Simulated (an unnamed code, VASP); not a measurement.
## Two plane-wave programs on Ni

POSCAR

```
Ni
1.0
    0.0000000000      1.7691000000      1.7691000000
    1.7691000000      0.0000000000      1.7691000000
    3.5382000000      3.5382000000      0.0000000000
Ni
2
Direct
    0.0000000000      0.0000000000      0.0000000000
    0.0000000000      0.0000000000      0.5000000000
```

The input INCAR.step1:

```
SYSTEM = Ni
ALGO = Normal
EDIFF = 1E-4
ENCUT = 520
GGA = PE
ISMEAR = -1
LASPH = .True.
LCHARG = .False.
LREAL = .False.
LWAVE = .True.
NBANDS = 17
NELM = 60
PREC = Accurate
SIGMA = 0.1
```

File INCAR.step2:

```
SYSTEM = Ni
ALGO = Normal
EDIFF = 1E-7
ENCUT = 520
ISIF = 2
ISMEAR = -1
ISTART = 1
LASPH = .True.
LCHARG = .False.
LMIXTAU = .True.
LREAL = .False.
LWAVE = .False.
METAGGA = R2SCAN
NBANDS = 17
NELM = 60
PREC = Accurate
SIGMA = 0.1
```

File KPOINTS:

```
k-points
0
Gamma
  14 14 7
  0 0 0
```

Input for the unnamed code:

```yaml
crystal:
  lattice:
    - [0.0, 1.7691, 1.7691]
    - [1.7691, 0.0, 1.7691]
    - [3.5382, 3.5382, 0.0]
  atoms:
    - { symbol: Ni, position: [0.0, 0.0, 0.0] }
    - { symbol: Ni, position: [0.0, 0.0, 0.5] }
hamiltonian:
  xc: r2scan
  pseudopotentials: { kind: paw }
basis:
  ecutwfc: 500
kpoints:
  mp_grid: { grid: [14, 14, 7] }
scf:
  occupations: { method: fermi_dirac, width: 0.1 }
  lower_state_search: "off"
output:
  forces: true
  stress: true
```

Alike in both runs: task single point; functional r2SCAN; k mesh 14 × 14 × 7; occupations fermi-dirac, width 0.1 eV; no spin polarisation.

```csv
,VASP,unnamed code
version,VASP 6.6.1,unnamed code
potentials or method,"VASP PAW PBE potentials, release 64 (Ni)","PAW, plane waves, scalar-relativistic"
plane-wave cutoff (eV),520,500
valence electrons in the cell,20,36
```

|  | VASP | unnamed code | unnamed code less VASP |
| --- | --- | --- | --- |
| pressure (GPa) | -11.5 | -12.1 | -0.65 |

The two sets of potentials don't hold the same shells in valence.

Caveats: the PAW data sets were made with another functional, which shifts forces and pressure a little (VASP); the run has no spin polarisation. Spin polarisation is off, so any magnetic state and its effect on volume and gap are missing.
